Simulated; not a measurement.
# SiC with Hf replacing Si — gradients around a point defect

Defect: Hf replacing Si, neutral cell, 48 atoms; a supercell of SiC (wurtzite type, P6_3mc) built from an entry of the Crystallography Open Database (COD), with the ions relaxed around the defect (PBE).

```
CELL_PARAMETERS angstrom
6.15200 0.00000 0.00000
-4.61400 7.99168 0.00000
0.00000 0.00000 10.09600
ATOMIC_POSITIONS crystal
Hf 0.16791 0.22548 0.99928
Si 0.16658 0.22221 0.50336
Si 0.16674 0.55798 0.00214
Si 0.16551 0.55603 0.50205
Si 0.16944 0.88839 0.00250
Si 0.16627 0.88774 0.50236
Si 0.66471 0.21988 0.00202
Si 0.66709 0.22271 0.50269
Si 0.67354 0.56112 0.00167
Si 0.66921 0.55654 0.50213
Si 0.65918 0.88435 0.00181
Si 0.66483 0.88698 0.50257
Si 0.33401 0.11000 0.25654
Si 0.33601 0.10898 0.74950
Si 0.33483 0.44596 0.25636
Si 0.33822 0.45059 0.74892
Si 0.33286 0.77728 0.25230
Si 0.33149 0.77676 0.75274
Si 0.83080 0.10958 0.25635
Si 0.82625 0.10803 0.74952
Si 0.83309 0.44408 0.25174
Si 0.83343 0.44424 0.75210
Si 0.83359 0.77789 0.25207
Si 0.83457 0.77809 0.75248
C 0.16655 0.22190 0.20787
C 0.16671 0.22277 0.69366
C 0.16671 0.55480 0.19034
C 0.16452 0.55611 0.68854
C 0.16731 0.88927 0.19065
C 0.16583 0.88753 0.68896
C 0.66596 0.22114 0.19077
C 0.66783 0.22375 0.68834
C 0.66650 0.55552 0.19004
C 0.67055 0.55672 0.68883
C 0.66607 0.88854 0.19027
C 0.66434 0.88606 0.68940
C 0.33415 0.11010 0.44350
C 0.34634 0.10015 0.93283
C 0.33503 0.44632 0.44350
C 0.35573 0.47236 0.93158
C 0.33276 0.77732 0.43951
C 0.32723 0.77496 0.94057
C 0.83063 0.10958 0.44351
C 0.80026 0.09713 0.93275
C 0.83304 0.44407 0.43894
C 0.83244 0.44309 0.94052
C 0.83384 0.77807 0.43943
C 0.83951 0.78183 0.94046
```

Sites (sets of like atoms) are named by element and the number of their first atom in this list.

The defect sits at fractional position (0.1679, 0.2255, 0.9993).

Level of theory: DFT, PBE, plane waves and PAW, scalar-relativistic, 420 eV cutoff, Γ-centred 4×3×2 k-points, Fermi–Dirac smearing 0.01 eV.

V_zz is the principal component of the electric field gradient with the largest magnitude, η = (V_xx − V_yy)/V_zz and C_Q = eQV_zz/h.

Moments used: Q(177Hf) = 3365 mb. A dash for C_Q marks nuclei without such a moment.

The last gradient column comes from a run on the pure host: its own cell of 4 atoms at the same lattice, PBE, 12×12×7 k-points, ions relaxed with PBE. Small differences can come from the two k-meshes. Its pressure is 3 GPa.

Task: What gradients do the nuclei at and around the defect feel?

Result: The run is not spin-polarised.

| site | atoms alike | distance (Å) | V_zz (10²¹ V/m²) | η | C_Q (MHz) | V_zz (η) in the pure host |
| --- | --- | --- | --- | --- | --- | --- |
| Hf | 1 | 0.00 | -4.86 | 0.53 | -396 | Si 0.34 (0.00) |
| C38 | 1 | 2.06 | -2.10 | 0.14 | – | 0.20 (0.00) |
| C44 | 1 | 2.07 | -2.17 | 0.08 | – | 0.20 (0.00) |
| C40 | 1 | 2.09 | -2.12 | 0.03 | – | 0.20 (0.00) |
| C25 | 1 | 2.11 | -1.97 | 0.02 | – | 0.20 (0.00) |
| Si7 | 1 | 3.07 | -1.22 | 0.50 | – | 0.34 (0.00) |
| Si3 | 1 | 3.07 | -1.07 | 0.96 | – | 0.34 (0.00) |
| C26 | 1 | 3.09 | 0.40 | 0.19 | – | 0.20 (0.00) |
| Si16 | 1 | 3.10 | 0.79 | 0.78 | – | 0.34 (0.00) |
| Si9 | 1 | 3.10 | 0.85 | 0.70 | – | 0.34 (0.00) |
| Si20 | 1 | 3.11 | 0.72 | 0.63 | – | 0.34 (0.00) |
| Si14 | 1 | 3.11 | 0.70 | 0.68 | – | 0.34 (0.00) |
| Si6 | 1 | 5.90 | -0.14 | 0.91 | – | 0.34 (0.00) |
| C41 | 1 | 6.45 | 0.19 | 0.33 | – | 0.20 (0.00) |

The nearest sites are listed, then the nearest (where missing) and the farthest of each element: 14 of 48 sites, with |V_zz| up to 1.05 on the others.

Against the pure host, among the host's own atoms, the gradient tensor moves most on C25 at 2.11 Å, by 2.17 along its most changed direction (V_zz from 0.20 to -1.97); on C41, the farthest listed (6.45 Å), it moves by 0.03. On C38, C44, C40, Si7, Si3, Si16, Si20 and Si6 the largest value lies along another axis than in the host, so the two V_zz can't be compared directly. On C25 the defect's part outweighs the host's, and V_zz turns sign along the same axis.

The impurity has 4 C at 2.06–2.11 Å; also 1 C at 3.09 Å.

The defect repeats with the cell of 48 atoms, so it feels its images. Si7, Si6 and C41 lie about as near to a second image as to the first, so V_zz and η there (zeros too) aren't those beside a lone defect. The shape of the repeated cell lowers the symmetry of the defect's site from 3m to 1, so η and the spread among like neighbours partly reflect the cell. Without spin–orbit coupling the gradients at and beside Hf can be off by some per cent, at some sites by more. The cell keeps the host's lattice, and with the defect in it the PBE pressure is 8 GPa. Where η is near 1 the sign of V_zz means little.

The relaxation (5 steps) took 11 min of wall time (11 min of CPU time) and 1.5 GiB at its peak, on 1 thread of Arm Neoverse V2 (aarch64; 8 cores open to the job, memory cap 3.0 GiB, no GPU), a shared host with a load of 0.9 a core.
